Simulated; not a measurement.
# SiO2 (Ama2): further runs, part 2 of 2

Earlier steps stand in the parts before.

### 5 Band structure, LDA

Input file input.yaml:

```yaml
crystal:
  lattice:
    - [8.27706003, 0.0, 0.0]
    - [0.0, 4.40433797, 2.4810154021]
    - [0.0, -4.40433797, 2.4810154021]
  atoms:
    - { symbol: Si, position: [0.06267094, 0.65976343, 0.33132652] }
    - { symbol: Si, position: [0.56267094, 0.33132652, 0.65976343] }
    - { symbol: Si, position: [0.43732906, 0.65976343, 0.33132652] }
    - { symbol: Si, position: [0.93732906, 0.33132652, 0.65976343] }
    - { symbol: O, position: [0.95668027, 0.96807212, 0.53467447] }
    - { symbol: O, position: [0.5, 0.39658322, 0.39658322] }
    - { symbol: O, position: [0.04331973, 0.53467447, 0.96807212] }
    - { symbol: O, position: [0.75, 0.42638748, 0.73876801] }
    - { symbol: O, position: [0.45668027, 0.53467447, 0.96807212] }
    - { symbol: O, position: [0.25, 0.73876801, 0.42638748] }
    - { symbol: O, position: [0.54331973, 0.96807212, 0.53467447] }
    - { symbol: O, position: [0.0, 0.39658322, 0.39658322] }
hamiltonian:
  xc: lda
  pseudopotentials: { kind: paw }
kpoints:
  mp_grid: { grid: [4, 6, 6] }
  band_path:
    path:
      - [[0.0, 0.0, 0.0], [0.0, 0.3293300366, 0.3293300366], [0.0, 0.0, 0.5], [0.5, 0.0, 0.5], [0.5, 0.3293300366, 0.3293300366], [0.5, 0.0, 0.0], [0.0, 0.0, 0.0], [0.0, -0.5, 0.5], [0.0, -0.3293300366, 0.6706699634], [0.5, -0.3293300366, 0.6706699634], [0.5, -0.5, 0.5], [0.0, -0.5, 0.5]]
      - [[0.5, 0.0, 0.0], [0.5, -0.5, 0.5]]
    npoints: 10
scf:
  occupations: { method: fermi_dirac, width: 0.05 }
  n_extra_bands: 30
output:
  forces: true
  stress: true
  eigenvalues: true
  fatbands: true
```

Potentials or basis: built-in PAW.

On the command line:

```bash
$ dft run input.yaml --threads 4 --pin off --max-ram 11264MiB --backend cpu --events-out ev --progress --plain --runs-dir out
```

What it wrote:

```text
Warning: RAYON_NUM_THREADS=4 ignored (pool sized by the plan → 4); use --threads N
scf.n_extra_bands = 30 over 32 filled bands (N_el = 64.0): the run solves 62 bands
Engine: dft, aarch64-unknown-linux-gnu
Pseudopotentials: kind: paw
Pseudopotential: Si, paw, valence charge 4, recommended cutoff 420 eV (normal), Si.paw
Pseudopotential: O, paw, valence charge 6, recommended cutoff 420 eV (normal), O.paw
Functional definition: SPW92
  exchange = slater_x
  correlation = pw_c
Crystal: 12 atoms, lattice volume = 180.891 Å³
Basis set: ecut = 420 eV, 3541 PW (Γ)
Bands: 62, of which v1, the nominal top of the filled ones, is band 32 counted from 1 (31 counted from 0)
Symmetry: 4 space group operations
Space group: Ama2 (ITA 40), of the structure as read, at distance tolerance 5.7e-5 Å
k-points: 39 of 144 (time reversal used)
Non-local potential: Si, projectors of the file, l = 0: 2, l = 1: 2, l = 2: 2
Non-local potential: O, projectors of the file, l = 0: 2, l = 1: 2, l = 2: 1
PAW form: soft (Blöchl's): semilocal exchange-correlation on the pseudo side does not see the compensation charge
[... 34 lines left out ...]
  E_aug_tail   = 0.021315  (compensation charges beyond the density's cutoff)
  E_ewald      = -2061.707695
  E_core_change = 1.112695  (= ΣΔE_core)
  E_smearing   = -0.000000  (= −TS)
  E_closure    = 0.000000  (closes the sum)
  Σ components = -6890.726943   (vs F -6890.726943, Δ=0.00e0)
--- Forces (eV/Å), atoms counted from 1 ---
  atom   1  Si     0.00446773     0.00509040     0.00304805
  atom   2  Si     0.00446773    -0.00509040     0.00304805
  atom   3  Si    -0.00446773     0.00509040     0.00304805
  atom   4  Si    -0.00446773    -0.00509040     0.00304805
  atom   5  O      0.06639529     0.04618750    -0.00987635
  atom   6  O      0.00000000    -0.00000000     0.10389171
  atom   7  O     -0.06639529    -0.04618750    -0.00987635
  atom   8  O      0.00000000    -0.03913311    -0.09023651
  atom   9  O      0.06639529    -0.04618750    -0.00987635
  atom  10  O      0.00000000     0.03913311    -0.09023651
  atom  11  O     -0.06639529     0.04618750    -0.00987635
  atom  12  O      0.00000000    -0.00000000     0.10389171
  max |Σ_I F_I| component: 2.83e-6 eV/Å
--- Stress (GPa, compression-positive) ---
       -1.540068       0.000000      -0.000000
        0.000000      -1.528674      -0.000000
       -0.000000      -0.000000      -1.306329
  P = ⅓ Tr σ = -1.4584 GPa (-14.584 kbar)
--- Band table (eV; the first three rows and the last of 39) ---
  k-point 0: bands = ["-18.5661", "-18.1173", "-17.0963", "-16.4270", "-16.4244", "-16.3864", "-16.3750", "-16.3742", "-8.8994", "-7.8467", "-5.6787", "-5.2229", "-5.1084", "-5.0168", "-4.8355", "-4.7004", "-2.5047", "-2.2836", "-1.8864", "-1.7395", "-1.4981", "-1.2722", "-1.2426", "-1.1997", "-1.1989", "-1.1409", "-0.3232", "-0.2377", "-0.1928", "0.1805", "0.3920", "0.5010", "6.0830", "8.4443", "8.9466", "9.3180", "9.5073", "10.4538", "10.5654", "10.7752", "10.9604", "11.1313", "11.9199", "11.9424", "12.1050", "12.3766", "12.9605", "13.1239", "13.6814", "13.9678", "14.0261", "14.3427", "14.3811", "15.0720", "15.5262", "15.5306", "15.5978", "15.9090", "16.8510", "17.0241", "17.0315", "17.2229"]
  k-point 1: bands = ["-18.4901", "-18.0351", "-17.1913", "-16.5163", "-16.4362", "-16.4294", "-16.3836", "-16.3831", "-8.7027", "-7.6618", "-5.9343", "-5.2958", "-5.0699", "-4.9784", "-4.7299", "-4.5945", "-2.5390", "-2.3178", "-1.8961", "-1.7964", "-1.5195", "-1.4808", "-1.3134", "-1.1920", "-1.1361", "-0.9872", "-0.5196", "-0.2365", "-0.2038", "0.1720", "0.3075", "0.4631", "6.4605", "8.7425", "9.0553", "9.3969", "9.6628", "10.3506", "10.3993", "10.5027", "11.1824", "11.3030", "11.7666", "11.8709", "11.8870", "12.1389", "12.6729", "13.1843", "13.7450", "13.8945", "14.2192", "14.3738", "14.6576", "14.6759", "15.3143", "15.4932", "15.7219", "16.3404", "16.9427", "16.9560", "17.2883", "17.4242"]
  k-point 2: bands = ["-18.2874", "-17.8145", "-17.4397", "-16.8337", "-16.4453", "-16.4384", "-16.4010", "-16.3950", "-8.2185", "-7.2148", "-6.4586", "-5.5485", "-4.9678", "-4.8613", "-4.5400", "-4.4481", "-2.6086", "-2.3665", "-2.0157", "-1.9548", "-1.8686", "-1.4453", "-1.4053", "-1.1259", "-0.9841", "-0.8513", "-0.6858", "-0.3444", "-0.2194", "0.0948", "0.0990", "0.3854", "7.3883", "9.2901", "9.3962", "9.4907", "9.8087", "10.1268", "10.3940", "10.4152", "10.8839", "11.1037", "11.6638", "11.6758", "11.9235", "12.2192", "12.3278", "13.2349", "13.2864", "13.8228", "13.8592", "14.3509", "14.4052", "14.9625", "15.3725", "15.6312", "15.8224", "16.5886", "16.7559", "17.3564", "17.5885", "18.0669"]
  k-point 38: bands = ["-17.9699", "-17.9699", "-17.2568", "-17.2568", "-16.4304", "-16.4304", "-16.4269", "-16.4269", "-7.5496", "-7.5496", "-5.9446", "-5.9446", "-4.7388", "-4.7388", "-4.6302", "-4.6302", "-2.3716", "-2.3716", "-1.9035", "-1.9035", "-1.8493", "-1.8493", "-1.4539", "-1.4539", "-1.2179", "-1.2179", "-0.5517", "-0.5517", "-0.0470", "-0.0470", "0.2132", "0.2132", "8.7340", "8.7340", "9.0509", "9.0509", "9.9675", "9.9675", "10.7295", "10.7295", "11.0990", "11.0990", "11.8897", "11.8897", "12.4287", "12.4287", "13.0866", "13.0866", "13.6549", "13.6549", "13.8290", "13.8290", "15.0715", "15.0715", "15.2584", "15.2584", "16.0495", "16.0495", "16.8407", "16.8407", "17.1322", "17.1322"]
```

Wall time 64 s (4 threads of Arm Neoverse V1, shared host); peak memory 0.95 GiB.

What came out:

- Free energy: -6890.7269 eV
- Pressure: -1.5 GPa
- Largest force: 0.104 eV/Å
- Band gap on the k mesh: 5.58 eV, direct
- Band gap along the path: 5.58 eV, direct

Forces in eV/Å, atoms in the order of the input:
```
Si   0.004  0.005  0.003
Si   0.004 -0.005  0.003
Si  -0.004  0.005  0.003
Si  -0.004 -0.005  0.003
O    0.066  0.046 -0.010
O    0.000  0.000  0.104
O   -0.066 -0.046 -0.010
O    0.000 -0.039 -0.090
O    0.066 -0.046 -0.010
O    0.000  0.039 -0.090
O   -0.066  0.046 -0.010
O    0.000  0.000  0.104
```

Levels at the corners of the path, in eV from the valence-band top:
```csv
point,band 29,band 30,band 31,band 32,band 33,band 34,band 35,band 36
Γ,-0.69,-0.32,-0.11,0.00,5.58,7.94,8.45,8.82
X,-0.71,-0.65,-0.64,-0.19,8.46,8.67,8.83,9.07
S,-0.78,-0.61,-0.45,-0.14,7.84,8.26,9.03,9.28
R,-0.62,-0.52,-0.36,-0.32,8.15,8.41,8.50,8.76
A,-0.54,-0.54,-0.45,-0.45,8.63,8.63,8.83,8.83
Z,-0.43,-0.43,-0.10,-0.10,6.44,6.44,8.94,8.94
Γ,-0.69,-0.32,-0.11,0.00,5.58,7.94,8.45,8.82
Y,-0.76,-0.68,-0.39,-0.07,7.87,8.22,8.87,9.16
X1,-0.71,-0.65,-0.64,-0.19,8.46,8.67,8.83,9.07
A1,-0.54,-0.54,-0.45,-0.45,8.63,8.63,8.83,8.83
T,-0.55,-0.55,-0.29,-0.29,8.23,8.23,8.55,8.55
Y,-0.76,-0.68,-0.39,-0.07,7.87,8.22,8.87,9.16
Z,-0.43,-0.43,-0.10,-0.10,6.44,6.44,8.94,8.94
T,-0.55,-0.55,-0.29,-0.29,8.23,8.23,8.55,8.55
```

Caveat: the pressure holds a Pulay correction of +0.7 GPa for the finite cutoff; the PAW data sets come from PBE, with cores solved anew for the run's functional, which leaves a small shift of forces and pressure. As with any semilocal functional, this LDA gap is likely too small.

### 6 Band structure, r2SCAN

input.yaml: that of step 5 with these lines changed.

```diff
@@ -19,3 +19,3 @@
 hamiltonian:
-  xc: lda
+  xc: r2scan
   pseudopotentials: { kind: paw }
@@ -35,2 +35,2 @@
   eigenvalues: true
-  fatbands: true
+  fatbands: false
```

Potentials or basis: built-in PAW.

On the command line:

```bash
$ dft run input.yaml --threads 4 --pin off --max-ram 11264MiB --backend cpu --events-out ev --progress --plain --runs-dir out
```

Wall time 60 s (4 threads of Arm Neoverse V1, shared host); peak memory 1.4 GiB.

Results (log left out):

```
Free energy             : -7120.2978 eV
Pressure                : 0.1 GPa
Largest force           : 0.019 eV/Å
Band gap on the k mesh  : 6.42 eV, direct
Band gap along the path : 6.42 eV, direct
```

Forces on the atoms (eV/Å):
```
Si   0.003  0.010  0.003
Si   0.003 -0.010  0.003
Si  -0.003  0.010  0.003
Si  -0.003 -0.010  0.003
O    0.000 -0.013 -0.003
O    0.000  0.000 -0.002
O    0.000  0.013 -0.003
O    0.000 -0.019  0.002
O    0.000  0.013 -0.003
O    0.000  0.019  0.002
O    0.000 -0.013 -0.003
O    0.000  0.000 -0.002
```

Stress tensor (GPa, compression positive):
```
0.07 0.00 0.00
0.00 0.03 0.00
0.00 0.00 0.20
```

Levels at the corners of the path, in eV from the valence-band top:
| point | band 30 | band 31 | band 32 | band 33 | band 34 | band 35 |
| --- | --- | --- | --- | --- | --- | --- |
| Γ | -0.32 | -0.10 | 0.00 | 6.42 | 8.96 | 9.28 |
| X | -0.66 | -0.64 | -0.19 | 9.35 | 9.68 | 9.79 |
| S | -0.61 | -0.45 | -0.14 | 8.78 | 9.16 | 9.89 |
| R | -0.52 | -0.36 | -0.33 | 9.10 | 9.31 | 9.51 |
| A | -0.54 | -0.45 | -0.45 | 9.58 | 9.58 | 9.83 |
| Z | -0.43 | -0.10 | -0.10 | 7.29 | 7.29 | 10.06 |
| Γ | -0.32 | -0.10 | 0.00 | 6.42 | 8.96 | 9.28 |
| Y | -0.67 | -0.38 | -0.07 | 8.84 | 9.07 | 9.73 |
| X1 | -0.66 | -0.64 | -0.19 | 9.35 | 9.68 | 9.79 |
| A1 | -0.54 | -0.45 | -0.45 | 9.58 | 9.58 | 9.83 |
| T | -0.55 | -0.28 | -0.28 | 9.20 | 9.20 | 9.44 |
| Y | -0.67 | -0.38 | -0.07 | 8.84 | 9.07 | 9.73 |
| Z | -0.43 | -0.10 | -0.10 | 7.29 | 7.29 | 10.06 |
| T | -0.55 | -0.28 | -0.28 | 9.20 | 9.20 | 9.44 |

Caveat: the PAW data sets come from PBE, with cores solved anew for the run's functional, which leaves a small shift of forces and pressure.

### 7 Overview

```csv
level,cutoff (eV),gap on the mesh (eV),pressure (GPa),largest force (eV/Å)
LDA,420,5.58,-1.5,0.10
PBEsol,420,5.78,2.2,0.15
r2SCAN,500,6.42,0.1,0.02
```

Alike in all rows: task band structure; potentials or basis built-in PAW; no spin polarisation; cell as given; k mesh 4 × 6 × 6; smearing fermi-dirac 0.05 eV.

On the cell as given the gap runs from 5.58 eV (LDA) to 6.42 eV (r2SCAN). The pressure there spans -1.5 GPa (LDA) to 2.2 GPa (PBEsol); a positive pressure means that this level wants a larger cell, a negative one a smaller.

Caveats: the PAW data sets come from PBE, with cores solved anew for the run's functional, which leaves a small shift of forces and pressure.

Total energies depend on the potentials used, so only differences within one code and one set of settings carry meaning.
